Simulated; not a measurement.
LuTe: checking an input

LuTe is taken as a measured crystal structure (space group Fm-3m), 2 atoms in the cell. Source: COD entry 1538178, which need not be the ambient phase.

Level of theory: DFT, PBEsol, PAW, plane waves, scalar-relativistic.

```yaml
crystal:
  lattice:
    - [0.0, 2.9805, 2.9805]
    - [2.9805, 0.0, 2.9805]
    - [2.9805, 2.9805, 0.0]
  atoms:
    - { symbol: Te, position: [0.5, 0.5, 0.5] }
    - { symbol: Lu, position: [0.0, 0.0, 0.0] }
hamiltonian:
  xc: pbesol
  pseudopotentials: { kind: paw }
basis:
  ecutwfc: 420
kpoints:
  mp_grid: { grid: [6, 6, 6] }
scf:
  occupations: { method: fixed }
  lower_state_search: "off"
  max_iter: 60
output:
  forces: true
  stress: true
```

The run was started with:
```sh
dft run input.yaml --threads 2 --pin off --max-ram 5120MiB --backend cpu --events-out ev --progress --plain --runs-dir out
```

Machine: 2 threads of Arm Neoverse V2 (shared host).

**Question.** Does the program run this input?

**Answer.** No, it refuses it: inconsistent input (scf.occupations.method, magnetization): a σ = 0 step fill (method: fixed, or a smearing width below the step floor) cannot realise an odd electron count (41) without a locked total moment — the per-k integer fill puts the same N_el/2 bands in each spin channel; set magnetization.spin_polarized: true with magnetization.spin_locking.lock_magnetization: hard and an odd magnetization.initial_magnetization (the unpaired electron then fills one channel), or use a smearing method with a finite width, such as fermi_dirac

**Question.** What has to change?

**Answer.** The setting at fault is “fixed occupations”: with Fermi–Dirac smearing of 0.05 eV and the automatic number of bands the same cell converges in 8 iterations, with no gap on the k-mesh. Changes that cure it: Fermi–Dirac smearing of 0.1 eV (8 iterations, free energy shifted by -8.1 meV/atom, zero-width estimate shifted by -1.0 meV/atom, pressure -0.2 GPa against -0.3).
